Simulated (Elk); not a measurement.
**FeNi (R-3m): Fourier components of the computed spin density**

```
CELL_PARAMETERS angstrom
1.25793 0.72627 4.13165
-1.25793 0.72627 4.13165
0.00000 -1.45254 4.13165
ATOMIC_POSITIONS crystal
Fe 0.00000 0.00000 0.00000
Ni 0.50000 0.50000 0.50000
```

The geometry is a structure from the Materials Project, held fixed and not relaxed.

Settings: LDA, 13×13×13 k mesh, Fermi–Dirac smearing of 0.05 eV. Elk is version 11.2.3 with local patches, all-electron APW+lo. Site moments are integrated in spheres about the atoms. Seed fields start moments on Fe1↑, Ni2↑.

Site moments (μB): Fe1 2.49, Ni2 0.73. Cell moment 3.18 μB.

F_M is the Fourier component of the spin density over the cell (no orbital part, no thermal factor), F_c that of the electron density; indices refer to the reciprocal vectors of the cell shown.

```
   h k l  equivalent reflections  sin θ/λ (1/Å)  size of F_M (μB/cell)  size of F_c (e/cell)
   0 0 0                       1          0.000                  3.184                 54.00
   1 1 1                       2          0.121                  1.544                  2.14
  0 -1 0                       6          0.233                  1.090                  2.13
   2 2 2                       2          0.242                      ?                 39.08
 -1 0 -1                       6          0.243                  2.109                 38.97
   2 1 1                       6          0.281                  1.829                 36.42
-1 -2 -2                       6          0.306                  0.721                  1.93
-3 -3 -3                       2          0.363                  0.458                  1.74
   3 2 2                       6          0.364                  0.526                  1.80
   3 2 3                       6          0.396                  1.031                 29.56
  1 0 -1                       6          0.397                  1.052                 29.46
 -2 -1 0                      12          0.415                  0.409                  1.67
 -1 -1 1                       6          0.461                  0.302                  1.54
   3 4 3                       6          0.464                  0.720                     ?
   2 3 1                      12          0.465                  0.735                 26.02
  0 -2 0                       6          0.466                  0.745                 25.98
-4 -4 -4                       2          0.484                  0.611                 25.20
 -2 0 -2                       6          0.487                  0.638                     ?
```

Problem. Give the missing entry: row "2 2 2", column "size of F_M (μB/cell)".

Solution. 2.083.

Problem. What belongs in the row "3 4 3", column "size of F_c (e/cell)"?

Solution. 26.09.

Problem. Give the missing entry: row "-2 0 -2", column "size of F_c (e/cell)".

Solution. 25.06.

Elk makes no search for lower states. These are results for the start and cell typed. The real compound can order otherwise, in a larger cell, or not at all, since semilocal functionals at zero temperature often overstate magnetism.

The Elk run behind this (2 atoms in its input) took 5.1 min of wall time on 2 threads of Arm Neoverse V1. Command: `OMP_NUM_THREADS=2 elk`. The host was shared with other jobs, which can slow a run.
